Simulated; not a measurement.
**Charge transition levels of the Mn on the Ga site in GaN, term by term**

These are results of DFT LDA, scalar-relativistic, plane waves, PAW, not measurements. (420 eV cutoff, 2×2×2 k-mesh, shifted by half a step, Gaussian smearing of 0.01 eV, collinear spin)

Host crystal, relaxed:

```
Ga N
1.0
     3.15180    0.00000    0.00000
    -1.57590    2.72954    0.00000
     0.00000    0.00000    5.13848
Ga N
2 2
Direct
  0.66667 0.33333 0.49930
  0.33333 0.66667 0.99930
  0.66667 0.33333 0.87570
  0.33333 0.66667 0.37570
```

The Mn on the Ga site was set at (0.667, 0.333, 0.499) of the host cell, in a supercell of 36 sites (398 Å³), relaxed at fixed cell in each charge q, from a start with the atoms near it displaced at random. The host's Kohn–Sham gap is 2.13 eV and its static dielectric constant 10.0 (mean). For each charge: the supercell's free energy over the neutral one with q electrons exchanged at the valence band top, F(q) − F(0) + qE_v; the image-charge term; and the term that aligns the potential far from the defect with the host's.

| q | F(q) − F(0) + qE_v (eV) | image charge (eV) | alignment (eV) |
| --- | --- | --- | --- |
| 0 | 0.000 | 0.000 | 0.000 |
| -1 | 1.570 | 0.279 | -0.116 |

Problem. Add the terms and find the levels between neighbouring charges, ε(q/q′) = [A(q′) − A(q)]/(q − q′), with and without the two corrections.

Solution. A(q): 0.000 eV for 0, 1.733 eV for -1.
| level | corrected (eV over E_v) | uncorrected (eV) |
| --- | --- | --- |
| (0/-1) | 1.73 | 1.57 |

As a check, a point charge in a simple cubic cell of this volume has q²αe²/(2εL) = 0.277 q² eV (e² = 14.40 eV Å, α = 2.837, L = 7.35 Å); the shape of the real cell and the anisotropy of ε can change it somewhat. The term grows as q², so it pushes donor levels down and acceptor levels up.

Problem. Which of these charges is lowest with the Fermi level at the valence band top, at mid-gap and at the conduction band bottom?

Solution. The line A(q) + qE_F that lies lowest gives the charge: 0 at E_F = 0.00 eV, 0 at E_F = 1.06 eV, -1 at E_F = 2.13 eV. In charge 0 the cell has partly filled levels, from a carrier spread over the host's bands, a defect level that the small cell broadens into a band, or a degenerate defect level, so the levels beside it are doubtful. Charges beyond those computed could lie lower near the band edges.

Cost: 3 runs of about 46 core-minutes in all, on AMD EPYC (Zen 3) (shared hosts).